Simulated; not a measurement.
LaP:

```xyz
2
Lattice="0.0000 3.0125 3.0125 3.0125 0.0000 3.0125 3.0125 3.0125 0.0000" Properties=species:S:1:pos:R:3 pbc="T T T"
La    0.0000    0.0000    0.0000
P     3.0125    3.0125    3.0125
```

```yaml
Program: an electronic-structure code
Task: relaxation of cell and atoms
Functional: revPBE
Dispersion: D3(BJ)
Potentials_or_basis: built-in PAW
Cutoff: "420 eV (not typed: the program's choice for these potentials)"
k_mesh: 8 × 8 × 8
Occupations: fermi-dirac, width 0.05 eV
Spin: no spin polarisation
```

At the start: volume 27.34 Å³/atom.

Task: Where does the relaxation end?

Result: It ends after 4 steps and the volume is 26.51 Å³/atom (-3.0 %); space group Fm-3m (No. 225, to 0.05 Å).

The path:
```
step  energy change (eV)  largest force (eV/Å)  volume (Å³)
   1              0.0000                0.0000        54.68
   2             -0.0119                0.0000        53.08
   3             -0.0119                0.0000        53.02
   4             -0.0119                0.0000        53.02
```

Final structure:
```yaml
crystal:
  lattice:
    - [0.00000, 2.98165, 2.98165]
    - [2.98165, 0.00000, 2.98165]
    - [2.98165, 2.98165, 0.00000]
  atoms:
    - { symbol: La, position: [0.00000, 0.00000, 0.00000] }
    - { symbol: P, position: [0.50000, 0.50000, 0.50000] }
```

Caveat: the plane-wave basis is chosen anew once the cell has moved, so the energies of steps on either side of that aren't comparable; pairwise dispersion overbinds metals, which lowers pressure and volume; the PAW data sets come from PBE, with cores solved anew for the run's functional, which leaves a small shift of forces and pressure.

A run of the revPBE+D3(BJ) cell relaxation behind this (2 atoms in its input) needed 8.1 s of wall time on one thread of Intel Xeon at 2.3 GHz, with a peak memory of 0.39 GiB. Launch command: `dft run input.yaml --threads 1 --pin off --max-ram 3584MiB --backend cpu --events-out ev --progress --plain --runs-dir out`. The host was shared with other jobs. The program was a development build.
